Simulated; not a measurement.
What strain does to AlAs (P6_3mc)

AlAs (P6_3mc) from a database structure, relaxed with r2SCAN in a plane-wave code. Space group P6_3mc (No. 186), hexagonal; a = 4.006 Å, c = 6.586 Å in the conventional setting, 22.89 Å³ an atom. Al is surrounded by 4 As at 2.46–2.47 Å; As is surrounded by 4 Al at 2.46–2.47 Å.

The axes x, y and z are those of this cell:
```
Al As
1.0
     4.00630    0.00000    0.00000
    -2.00315    3.46956    0.00000
     0.00000    0.00000    6.58643
Al As
2 2
Direct
  0.33333 0.66667 0.00082
  0.66667 0.33333 0.50082
  0.33333 0.66667 0.37518
  0.66667 0.33333 0.87518
```

Unstrained: With PBE the valence top lies at Γ and the conduction bottom at k = (0, -1/2, 0.372), 1.710 eV higher; the smallest vertical gap, at Γ, is 1.781 eV. The r2SCAN gap is indirect, 2.124 eV (Γ to k = (0, -1/2, 0.372)), below the direct gap of 2.291 eV at Γ. A second conduction valley, at M, lies only 9 meV higher, so their order isn't settled. HSE06 gives an indirect gap of 2.393 eV, from Γ to k = (0, -1/2, 0.372); the least direct gap is 2.529 eV at Γ. A second conduction valley, at M, lies only 14 meV higher, so their order isn't settled. Meshes: PBE 12×12×4, r2SCAN 12×12×4, HSE06 6×6×4. Strains are changes of length per length, and xy shears are angles. After each strain the atoms were relaxed again with r2SCAN within the symmetry that the strain leaves, so tilts or polar shifts that break it weren't tested; points keep the names that they have in the unstrained zone. Spin-unpolarised throughout; all numbers are computed.

Changes of the least gap in eV (an overlap counts as a negative gap):

| strain | volume change (%) | space group | PBE | r2SCAN | HSE06 | energy rise, r2SCAN (meV/atom) |
| --- | --- | --- | --- | --- | --- | --- |
| xy shear, engineering strain (angle) +0.44 % | 0.0 | P2_1 | -0.022 | – | – | – |
| biaxial -3.68 % in x and y, z held | -7.2 | P6_3mc | -0.209 | -0.206 | -0.211 | 39.7 |
| uniaxial -5.46 % along x | -5.5 | Cmc2_1 | -0.431 | -0.440 | -0.445 | 32.2 |
| uniaxial +5.75 % along z | +5.7 | P6_3mc | -0.480 | -0.333 | -0.360 | 34.6 |

Xy shear, engineering strain (angle) +0.44 %. PBE: the gap goes from 1.710 to 1.688 eV (-0.022 eV); the edges go from Γ → (0, -1/2, 0.372) to Γ → (-1/2, -1/2, 0.370); with PBE the top three valence levels at Γ, grouped 2+1 from the top over 132 meV, become 1+1+1 over 144 meV. Stress change with PBE, compression positive: xx +0.01, yy +0.01, zz -0.01, xy -0.18 GPa.

Biaxial -3.68 % in x and y, z held. HSE06: the gap goes from 2.393 to 2.182 eV (-0.211 eV). Stress change with r2SCAN, compression positive: xx +8.19, yy +8.19, zz +3.28 GPa.

Uniaxial -5.46 % along x, other directions held. HSE06: the gap goes from 2.393 to 1.948 eV (-0.445 eV); the edges go from Γ → (0, -1/2, 0.372) to Γ → (-1/2, 0, 0.362). Stress change with r2SCAN, compression positive: xx +8.67, yy +3.13, zz +2.16 GPa.

Uniaxial +5.75 % along z, other directions held. HSE06: the gap goes from 2.393 to 2.033 eV (-0.360 eV). Stress change with r2SCAN, compression positive: xx -1.50, yy -1.50, zz -8.10 GPa.

The runs are scalar-relativistic, without spin-orbit coupling.

Where an edge lies off the special points, it is a point of the mesh or the k point where a search put PBE's edge or least direct gap, reused for the other functionals, whose own edges may lie a little apart.

Coordinates of k points refer to the reciprocal vectors of the primitive cell of the runs.

The meshes of the hybrids are coarse, so their gaps aren't converged to the digits shown.

The splittings at Γ are without spin-orbit coupling, which regroups them where it is of like size or larger.

Wall time of the runs with 4 atoms in the input: PBE single point (5 runs), 5.7 to 21 s each; r2SCAN single point (4 runs), 14 to 26 s each; HSE06 single point (4 runs), 2.9 to 4.2 min each. They ran on 4 threads of Intel Xeon at 2.5 GHz (Skylake/Cascade Lake). Launch command: `dft run input.yaml --threads 4 --pin off --max-ram 4608MiB --backend cpu --events-out ev --progress --plain --runs-dir out`. This isn't a like-for-like benchmark. The hosts were shared with other jobs. The program was a development build.
